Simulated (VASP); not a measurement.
# TePb (Fm-3m) in VASP: a series of runs

Aim: see how the results for TePb move with the level of theory and the settings. Levels: LDA, r2SCAN, PBE. Tasks: single point.

All numbers are computed with VASP 6.6.1; they aren't measurements. Logs are shortened: lines on timing, memory, paths and dates and some standing lists are left out, and cuts for length are marked.

**What was measured.**

A printed reference work, monograph reports, for a bulk crystal of TePb at 4.2 K: band gap 0.19 eV (direct).

The runs below are set against these values where they give the same quantity.

## 1. The cell of the first run

The structure is cubic, space group Fm-3m (No. 225). Conventional cell: a = 6.536 Å, b = 6.536 Å, c = 6.536 Å, α = 90.00°, β = 90.00°, γ = 90.00°. Te (site symmetry m-3m) has 6 Pb at 3.27 Å within 4.3 Å. Within 4.3 Å of Pb (site symmetry m-3m) lie 6 Te at 3.27 Å.

## 2. Single point, LDA

The input, INCAR:

```
PREC = Accurate ; ENCUT = 500
EDIFF = 1E-6 ; ISMEAR = 0
SIGMA = 0.01 ; LREAL = False
LASPH = True ; NELM = 120
ALGO = Normal ; ISIF = 2
LWAVE = False ; LCHARG = False
NBANDS = 17 ; GGA_COMPAT = False
```

The input, KPOINTS:

```
regular mesh
0
Gamma
  2 2 2
```

The input, POSCAR:

```
TePb
1.0
    0.0000000000      3.2678555508      3.2678555508
    3.2678555508      0.0000000000      3.2678555508
    3.2678555508      3.2678555508      0.0000000000
Te Pb
1 1
Direct
    0.5000000000      0.5000000000      0.5000000000
    0.0000000000      0.0000000000      0.0000000000
```

Potentials or basis: VASP PAW LDA potentials, release 64 (Te, Pb_d).

Run with:

```sh
cat potpaw_LDA.64/Te/POTCAR potpaw_LDA.64/Pb_d/POTCAR > POTCAR
mpirun -np 1 vasp_std > vasp.out
```

OUTCAR:

```text
PREC = Accurate
   ENCUT = 500
   EDIFF = 1E-6
   ISMEAR = 0
   LREAL = False
   LASPH = True
   NELM = 120
   ISIF = 2

 ion  position               nearest neighbor table
   1  0.500  0.500  0.500-   2 3.27   2 3.27   2 3.27   2 3.27   2 3.27   2 3.27
   2  0.000  0.000  0.000-   1 3.27   1 3.27   1 3.27   1 3.27   1 3.27   1 3.27

  LATTYP: Found a face centered cubic cell.
 ALAT       =     6.5357111016

  Lattice vectors:

 A1 = (   0.0000000000,   3.2678555508,   3.2678555508)
 A2 = (   3.2678555508,   0.0000000000,   3.2678555508)
 A3 = (   3.2678555508,   3.2678555508,   0.0000000000)

Analysis of symmetry for initial positions (statically):
=====================================================================
 Subroutine PRICEL returns:
 Original cell was already a primitive cell.

 Routine SETGRP: Setting up the symmetry group for a
 face centered cubic supercell.

 Subroutine GETGRP returns: Found 48 space group operations
 (whereof 48 operations were pure point group operations)
 out of a pool of 48 trial point group operations.

The static configuration has the point symmetry O_h .

Analysis of symmetry for dynamics (positions and initial velocities):
=====================================================================
 Subroutine PRICEL returns:
 Original cell was already a primitive cell.

 Routine SETGRP: Setting up the symmetry group for a
 face centered cubic supercell.

 Subroutine GETGRP returns: Found 48 space group operations
 (whereof 48 operations were pure point group operations)
 out of a pool of 48 trial point group operations.

The dynamic configuration has the point symmetry O_h .

 Subroutine INISYM returns: Found 48 space group operations
 (whereof 48 operations are pure point group operations),
 and found     1 'primitive' translations

----------------------------------------------------------------------------------------

                                     Primitive cell

  volume of cell :      69.7941

  direct lattice vectors                    reciprocal lattice vectors
     0.000000000  3.267855551  3.267855551    -0.153005539  0.153005539  0.153005539
     3.267855551  0.000000000  3.267855551     0.153005539 -0.153005539  0.153005539
     3.267855551  3.267855551  0.000000000     0.153005539  0.153005539 -0.153005539

  length of vectors
     4.621445640  4.621445640  4.621445640     0.265013367  0.265013367  0.265013367

  position of ions in fractional coordinates (direct lattice)
     0.500000000  0.500000000  0.500000000
     0.000000000  0.000000000  0.000000000

  ion indices of the primitive-cell ions
   primitive index   ion index
                 1           1
                 2           2

----------------------------------------------------------------------------------------

 KPOINTS: regular mesh

Automatic generation of k-mesh.
 Grid dimensions read from file:
 generate k-points for:    2    2    2

 Generating k-lattice:

  Cartesian coordinates                     Fractional coordinates (reciprocal lattice)
    -0.076502770  0.076502770  0.076502770     0.500000000  0.000000000  0.000000000
     0.076502770 -0.076502770  0.076502770     0.000000000  0.500000000  0.000000000
     0.076502770  0.076502770 -0.076502770     0.000000000  0.000000000  0.500000000

  Length of vectors
     0.132506684  0.132506684  0.132506684

  Shift w.r.t. Gamma in fractional coordinates (k-lattice)
     0.000000000  0.000000000  0.000000000

 Subroutine IBZKPT returns following result:
 ===========================================

 Found      3 irreducible k-points:

 Following reciprocal coordinates:
            Coordinates               Weight
  0.000000  0.000000  0.000000      1.000000
  0.500000  0.000000  0.000000      4.000000
  0.500000  0.500000  0.000000      3.000000
   k-points           NKPTS =      3   k-points in BZ     NKDIM =      3   number of bands    NBANDS=     17
   number of dos      NEDOS =    301   number of ions     NIONS =      2
   total plane-waves  NPLWV =  46656
   dimension x,y,z NGX =    36 NGY =   36 NGZ =   36
   dimension x,y,z NGXF=    72 NGYF=   72 NGZF=   72
   ions per type =               1   1
   NGX,Y,Z   is equivalent  to a cutoff of  12.95, 12.95, 12.95 a.u.
   NGXF,Y,Z  is equivalent  to a cutoff of  25.90, 25.90, 25.90 a.u.
 SYSTEM =  unknown system
   PREC   = accura    normal or accurate (medium, high low for compatibility)
   ISTART =      0    job   : 0-new  1-cont  2-samecut
   ICHARG =      2    charge: 1-file 2-atom 10-const
   ISPIN  =      1    spin polarized calculation?
   LNONCOLLINEAR =      F non collinear calculations
   LSORBIT =      F    spin-orbit coupling
   LASPH  =      T    aspherical Exc in radial PAW
   ENCUT  =  500.0 eV  36.75 Ry    6.06 a.u.   8.43  8.43  8.43*2*pi/ulx,y,z
   NELM   =    120;   NELMIN=  2; NELMDL= -5     # of ELM steps
   EDIFF  = 0.1E-05   stopping-criterion for ELM
   LREAL  =      F    real-space projection
   EDIFFG = 0.1E-04   stopping-criterion for IOM
   NSW    =      0    number of steps for IOM
   IBRION =     -1    ionic relax: 0-MD 1-quasi-New 2-CG
   NFREE  =      0    steps in history (QN), initial steepest desc. (CG)
   ISIF   =      2    stress and relaxation
   ISYM   =      2    0-nonsym 1-usesym 2-fastsym
   POTIM  = 0.5000    time-step for ionic-motion
   TEBEG  =    0.0;   TEEND  =   0.0 temperature during run
   PSTRESS=    0.0 pullay stress
   NELECT =      20.0000    total number of electrons
   NUPDOWN=      -1.0000    fix difference up-down
   EMIN   =  10.00;   EMAX   =-10.00  energy-range for DOS
   EFERMI =   0.00;   METHOD = LEGACY
   ISMEAR =     0;   SIGMA  =   0.01  broadening in eV -4-tet -1-fermi 0-gaus
   EFERMI_NEDOS =   21; number of points for ismear=-14 and -15
   IALGO  =     38    algorithm
   IMIX   =      4    mixing-type and parameters
     AMIX     =   0.40;   BMIX     =  1.00
     AMIX_MAG =   1.60;   BMIX_MAG =  1.00
  volume/ion in A,a.u.               =      34.90       235.50
  Fermi-wavevector in a.u.,A,eV,Ry     =   1.079308  2.039596 15.849499  1.164905
  Thomas-Fermi vector in A             =   2.215269
   LORBIT       =      0    0 simple, 1 ext, 2 COOP (PROOUT), +10 PAW based schemes
   GGA     = CA    functional components
   LHFCALC =     F    Hartree Fock is set to
   AEXX    =    0.0000 exact exchange contribution
   IVDW    =     0    specifies the selected vdW correction
   LEPSILON=     F    determine dielectric tensor
   LRPA    =     F    only Hartree local field effects (RPA)
 non-spin polarized calculation
 Gauss-broadening in eV      SIGMA  =   0.01
  energy-cutoff  :      500.00
  volume of cell :       69.79
 maximum number of plane-waves:      1807
 NGX is ok and might be reduce to    36
   NGX = 17   NGY = 17   NGZ = 17

 number of electron      20.0000002 magnetization

 Free energy of the ion-electron system (eV)
  ---------------------------------------------------
  ext. energy  EPLUGINS =         0.00000000
  ---------------------------------------------------
  free energy    TOTEN  =        -7.08931153 eV

  energy without entropy =       -7.08931153  energy(sigma->0) =       -7.08931153

 E-fermi :   5.2410     XC(G=0):  -9.3797

 val. band max:        5.1787058603   @ k =   0.5000   0.0000   0.0000
 cond. band min:       5.6784418417   @ k =   0.5000   0.0000   0.0000
 fundamental gap:      0.4997359815
 Fermi energy:         5.2409648605

 k-point     1 :       0.0000    0.0000    0.0000
  band No.  band energies     occupation
      1     -11.9478      2.00000
      2     -11.9478      2.00000
      3     -11.9474      2.00000
      4     -11.9474      2.00000
      5     -11.9474      2.00000
      6      -6.5570      2.00000
[... 9 lines left out ...]
     16      10.8989      0.00000
     17      12.3733      0.00000

 k-point     2 :       0.5000    0.0000    0.0000
  band No.  band energies     occupation
      1     -11.9603      2.00000
      2     -11.9603      2.00000
      3     -11.9450      2.00000
      4     -11.9315      2.00000
      5     -11.9315      2.00000
      6      -4.9699      2.00000
[... 9 lines left out ...]
     16      14.3378      0.00000
     17      14.3378      0.00000

 k-point     3 :       0.5000    0.5000    0.0000
  band No.  band energies     occupation
      1     -11.9924      2.00000
      2     -11.9557      2.00000
      3     -11.9382      2.00000
      4     -11.9252      2.00000
      5     -11.9252      2.00000
      6      -4.8315      2.00000
[... 9 lines left out ...]
     16      15.7236      0.00000
     17      15.8408      0.00000

------------------------ aborting loop because EDIFF is reached ----------------------------------------

  FORCE on cell =-STRESS in cart. coord.  units (eV):
  Direction    XX          YY          ZZ          XY          YZ          ZX
  --------------------------------------------------------------------------------------
  -------------------------------------------------------------------------------------
  Total        1.5954232      1.5954232      1.5954232      0.0000000     -0.0000000      0.0000000
  in kB       36.6241816     36.6241816     36.6241816      0.0000000     -0.0000000      0.0000000
  external PRESSURE =      36.6241816 kB  Pullay stress =       0.0000000 kB

 VOLUME and BASIS-vectors are now :
 -----------------------------------------------------------------------------
  energy-cutoff  :      500.00
  volume of cell :       69.79
      direct lattice vectors                 reciprocal lattice vectors
     0.000000000  3.267855551  3.267855551    -0.153005539  0.153005539  0.153005539
     3.267855551  0.000000000  3.267855551     0.153005539 -0.153005539  0.153005539
     3.267855551  3.267855551  0.000000000     0.153005539  0.153005539 -0.153005539

 POSITION                                       TOTAL-FORCE (eV/Angst)
 -----------------------------------------------------------------------------------
      3.26786      3.26786      3.26786         0.000000      0.000000      0.000000
      0.00000      0.00000      0.00000         0.000000      0.000000      0.000000
 -----------------------------------------------------------------------------------
    total drift:                               -0.000000      0.000000      0.000000

  FREE ENERGIE OF THE ION-ELECTRON SYSTEM (eV)
  ---------------------------------------------------
  free  energy   TOTEN  =        -7.0893115324 eV

  energy  without entropy=       -7.0893115324  energy(sigma->0) =       -7.08931153
```

It took 4.5 s on 1 thread of AMD EPYC 7R13 (Zen 3), shared host; peak memory 0.14 GiB.

What came out:

* Free energy: -7.0893 eV
* Pressure: 3.7 GPa
* Band gap on the k mesh: 0.50 eV

Levels at points of the mesh, in eV from the valence-band top:
| k point | band 6 | band 7 | band 8 | band 9 | band 10 | band 11 | band 12 | band 13 | band 14 | band 15 |
| --- | --- | --- | --- | --- | --- | --- | --- | --- | --- | --- |
| (0.00, 0.00, 0.00) | -11.74 | -5.89 | -1.14 | -1.14 | -1.14 | 3.72 | 3.72 | 3.72 | 5.72 | 5.72 |
| (0.50, 0.00, 0.00) | -10.15 | -8.83 | -0.60 | -0.60 | 0.00 | 0.50 | 0.97 | 0.97 | 8.18 | 8.90 |
| (0.50, 0.50, 0.00) | -10.01 | -7.62 | -4.32 | -2.63 | -2.63 | 3.23 | 5.14 | 5.14 | 6.42 | 9.99 |

Caveat: the k points lie up to 0.83 Å⁻¹ apart; spin-orbit coupling is left out, which moves the levels of the heavy elements.

## 3. Single point, r2SCAN

POSCAR is that of step 2.

The input, INCAR.step1:

```
ALGO     = Normal         # electronic algorithm
EDIFF    = 1E-5           # SCF threshold, eV
ENCUT    = 550            # plane-wave cutoff, eV
GGA      = PE             # functional
GGA_COMPAT= False        
ISMEAR   = 0              # smearing method
LASPH    = True           # aspherical terms in the spheres
LCHARG   = False          # write CHGCAR
LREAL    = False          # projectors in reciprocal space
LWAVE    = True           # write WAVECAR
NBANDS   = 17             # bands
NELM     = 120            # most SCF steps
PREC     = Accurate       # precision mode
SIGMA    = 0.01           # smearing width, eV
```

The input, INCAR.step2:

```
ALGO     = Normal         # electronic algorithm
EDIFF    = 1E-6           # SCF threshold, eV
ENCUT    = 550            # plane-wave cutoff, eV
GGA_COMPAT= False        
ISIF     = 2              # what is computed and relaxed
ISMEAR   = 0              # smearing method
ISTART   = 1            
LASPH    = True           # aspherical terms in the spheres
LCHARG   = False          # write CHGCAR
LMIXTAU  = True         
LREAL    = False          # projectors in reciprocal space
LWAVE    = False          # write WAVECAR
METAGGA  = R2SCAN         # meta-GGA
NBANDS   = 17             # bands
NELM     = 120            # most SCF steps
PREC     = Accurate       # precision mode
SIGMA    = 0.01           # smearing width, eV
```

The input, KPOINTS:

```
k-points
0
Gamma
  2 2 2
```

Potentials or basis: VASP PAW PBE potentials, release 64 (Te, Pb_d).

Run with:

```sh
cat potpaw_PBE.64/Te/POTCAR potpaw_PBE.64/Pb_d/POTCAR > POTCAR
cp INCAR.step1 INCAR
mpirun -np 1 vasp_std > vasp.out
cp INCAR.step2 INCAR
mpirun -np 1 vasp_std > vasp.out
```

It took 23 s on 1 thread of AMD EPYC 7R13 (Zen 3), shared host; peak memory 0.19 GiB.

It converged, with:

```yaml
Free_energy: -81.2109 eV
Pressure: 6.5 GPa
Band_gap_on_the_k_mesh: 1.01 eV
```

Levels at points of the mesh, in eV from the valence-band top:
```tsv
k point	band 6	band 7	band 8	band 9	band 10	band 11	band 12	band 13	band 14	band 15
(0.00, 0.00, 0.00)	-12.10	-5.81	-1.22	-1.22	-1.22	4.18	4.18	4.18	6.19	6.19
(0.50, 0.00, 0.00)	-10.50	-8.94	-0.72	-0.72	0.00	1.01	1.35	1.35	8.87	9.46
(0.50, 0.50, 0.00)	-10.33	-7.66	-4.39	-2.69	-2.69	3.62	5.65	5.65	7.01	10.49
```

Caveat: the k points lie up to 0.83 Å⁻¹ apart; the PAW data sets were made with another functional, which shifts forces and pressure a little; spin-orbit coupling is left out, which moves the levels of the heavy elements.

## 4. Single point, PBE

The input, INCAR:

```
ALGO     = Normal         # electronic algorithm
EDIFF    = 1E-6           # SCF threshold, eV
ENCUT    = 500            # plane-wave cutoff, eV
GGA      = PE             # functional
GGA_COMPAT= F            
ISIF     = 2              # what is computed and relaxed
ISMEAR   = 0              # smearing method
LASPH    = T              # aspherical terms in the spheres
LCHARG   = F              # write CHGCAR
LREAL    = F              # projectors in reciprocal space
LWAVE    = F              # write WAVECAR
NBANDS   = 17             # bands
NELM     = 120            # most SCF steps
PREC     = Accurate       # precision mode
SIGMA    = 0.01           # smearing width, eV
```

The input, KPOINTS:

```
k-points
0
Gamma
  4 4 4
```

POSCAR is that of step 3.

Run with:

```sh
cat potpaw_PBE.64/Te/POTCAR potpaw_PBE.64/Pb_d/POTCAR > POTCAR
mpirun -np 1 vasp_std > vasp.out
```

It took 9.7 s on 1 thread of AMD EPYC 7R13 (Zen 3), shared host; peak memory 0.17 GiB.

The run converged. Its results:

* Free energy: -7.5136 eV
* Pressure: 0.6 GPa
* Band gap on the k mesh: 0.80 eV

Levels at points of the mesh, in eV from the valence-band top:
| k point | band 6 | band 7 | band 8 | band 9 | band 10 | band 11 | band 12 | band 13 | band 14 | band 15 |
| --- | --- | --- | --- | --- | --- | --- | --- | --- | --- | --- |
| (0.00, 0.00, 0.00) | -11.74 | -5.68 | -1.21 | -1.21 | -1.21 | 4.04 | 4.04 | 4.04 | 5.88 | 5.88 |
| (0.50, 0.00, 0.00) | -10.39 | -8.41 | -0.78 | -0.78 | 0.00 | 0.80 | 1.36 | 1.36 | 8.35 | 9.17 |
| (0.50, 0.50, 0.00) | -10.17 | -7.24 | -4.23 | -2.60 | -2.60 | 3.44 | 5.36 | 5.36 | 6.52 | 10.03 |

Caveat: spin-orbit coupling is left out, which moves the levels of the heavy elements.

## 5. Single point, r2SCAN

POSCAR is that of step 4.

The input, INCAR.step1:

```
SYSTEM = TePb
  PREC = Accurate
  ENCUT = 550
  ISMEAR = 0
  SIGMA = 0.01
  LREAL = .FALSE.
  LASPH = .TRUE.
  NELM = 120
  NBANDS = 17
  GGA = PE
  ALGO = Normal
  EDIFF = 1E-5
  LWAVE = .TRUE.
  LCHARG = .FALSE.
  GGA_COMPAT = .FALSE.
```

The input, INCAR.step2:

```
SYSTEM = TePb
  PREC = Accurate
  ENCUT = 550
  EDIFF = 1E-6
  ISMEAR = 0
  SIGMA = 0.01
  LREAL = .FALSE.
  LASPH = .TRUE.
  NELM = 120
  ALGO = Normal
  ISIF = 2
  LWAVE = .FALSE.
  LCHARG = .TRUE.
  METAGGA = R2SCAN
  LMIXTAU = .TRUE.
  LELF = .TRUE.
  LVHAR = .TRUE.
  NBANDS = 17
  ISTART = 1
  GGA_COMPAT = .FALSE.
```

The input, KPOINTS:

```
regular mesh
0
G
  4 4 4
  0 0 0
```

Run with:

```sh
cat potpaw_PBE.64/Te/POTCAR potpaw_PBE.64/Pb_d/POTCAR > POTCAR
cp INCAR.step1 INCAR
mpirun -np 1 vasp_std > vasp.out
cp INCAR.step2 INCAR
mpirun -np 1 vasp_std > vasp.out
```

It took 47 s on 1 thread of AMD EPYC 7R13 (Zen 3), shared host; peak memory 0.19 GiB.

Results (log left out):

- Free energy: -82.6968 eV
- Pressure: 0.0 GPa
- Band gap on the k mesh: 1.09 eV

Levels at points of the mesh, in eV from the valence-band top:
```tsv
k point	band 6	band 7	band 8	band 9	band 10	band 11	band 12	band 13	band 14	band 15
(0.00, 0.00, 0.00)	-12.22	-5.72	-1.35	-1.35	-1.35	4.32	4.32	4.32	6.27	6.27
(0.50, 0.00, 0.00)	-10.80	-8.71	-0.90	-0.90	0.00	1.09	1.51	1.51	8.91	9.61
(0.50, 0.50, 0.00)	-10.56	-7.44	-4.41	-2.76	-2.76	3.74	5.71	5.71	6.97	10.47
```

Caveat: the PAW data sets were made with another functional, which shifts forces and pressure a little; spin-orbit coupling is left out, which moves the levels of the heavy elements.

(Continued in part 2 of 2.)
